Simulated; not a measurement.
This script for a convergence test of the k-point mesh of GaAs, space group Imm2 with the program through its Python package holds a mistake.

`run_kconv.py`
```python
import csv

import dft as az
from pymatgen.core import Lattice, Structure
from pymatgen.io.ase import AseAtomsAdaptor


def main() -> None:
    pmg_structure = Structure(
        Lattice([(-2.47805, 2.6317, 1.48483), (2.47805, -2.6317, 1.48483), (2.47805, 2.6317, -1.48483)]),
        ["Ga", "As"],
        [
            (0.60206, 0.10206, 0.5),
            (0.95242, 0.95242, 0.0),
        ],
    )
    xtal = az.Crystal.from_ase(AseAtomsAdaptor.get_atoms(pmg_structure))

    setup = xtal.calculation()
    setup = setup.occupations("fixed").functional("PBEsol")

    rows = []
    for value in [(4, 4, 4), (6, 6, 6), (8, 8, 8), (10, 10, 10), (12, 12, 12)]:
        r = setup.kpoints(*value).run().report
        rows.append((value, r["free_energy_ev"] / len(r["lattice"]["sites"]), r["n_iterations"], r["n_kpoints"]))

    with open("kconv.csv", "w", newline="") as handle:
        writer = csv.writer(handle)
        writer.writerow(["mesh", "F/atom (eV)", "iterations", "k-points"])
        writer.writerows([round(v, 5) if isinstance(v, float) else v for v in row] for row in rows)

    for row in rows[:-1]:
        shift = 1000 * (row[1] - rows[-1][1])
        print(f"{row[0]}: {shift:+.2f} meV/atom" + ("  (within 5 meV)" if abs(shift) < 5 else ""))


if __name__ == "__main__":
    main()
```

Output of `python run_kconv.py`:
```text
DeckWarning: basis.ecutwfc = 420 eV, auto-derived from the records' recommended cutoffs: set by Ga (normal level)
RunWarning: iter 1: σ=0 fill of 14 bands saw a band overlap (occupied 12.4388 eV > unoccupied 8.5497 eV) — on an unconverged iterate often a transient of an unconverged empty band; one that stands at the close is told there (band_overlap_at_count); if the run fails to converge, the spectrum is likely genuinely [...]
RunWarning: the bands overlap at the fill by count (14 filled at each k-point of a channel): the highest filled level, 12.417915 eV at k-index 2, stands 3.9315 eV over the lowest empty one, 8.486376 eV at k-index 7, so that a fill of the lowest levels lies lower and no gap is reported. A metal, or a carrier in a [...]
(4, 4, 4): +3.00 meV/atom  (within 5 meV)
(6, 6, 6): +10.47 meV/atom
(8, 8, 8): +3.37 meV/atom  (within 5 meV)
(10, 10, 10): +0.15 meV/atom  (within 5 meV)
```
(Warnings from the package without file and line, shortened, repeats left out.)

The script ran to its end, but the result can't be trusted. Why?

The fault: fixed occupations, though the bands overlap at this level of theory. The correction:

```diff
--- before
+++ after
@@ -19,3 +19,3 @@
     setup = xtal.calculation()
-    setup = setup.occupations("fixed").functional("PBEsol")
+    setup = setup.occupations("fermi_dirac", width=0.1).functional("PBEsol")
```

After the fix:

```console
$ python run_kconv.py
DeckWarning: basis.ecutwfc = 420 eV, auto-derived from the records' recommended cutoffs: set by Ga (normal level)
(4, 4, 4): -35.72 meV/atom
(6, 6, 6): +18.17 meV/atom
(8, 8, 8): -15.20 meV/atom
(10, 10, 10): +5.35 meV/atom
```
(Warnings from the package without file and line.)

It writes `kconv.csv`:
```csv
mesh,F/atom (eV),iterations,k-points
"(4, 4, 4)",-4278.16443,7,18
"(6, 6, 6)",-4278.11053,7,46
"(8, 8, 8)",-4278.14391,7,95
"(10, 10, 10)",-4278.12335,7,171
"(12, 12, 12)",-4278.12871,7,280
```

What to keep in mind:
- The structure comes from a database of computed cells and needn't be a stable or known phase.
- Shifts are counted from the finest mesh, which is itself no proven limit.
- Run time: 23 s on 1 thread of Intel(R) Xeon(R) Processor @ 2.30GHz (shared host), peak memory 0.73 GiB.
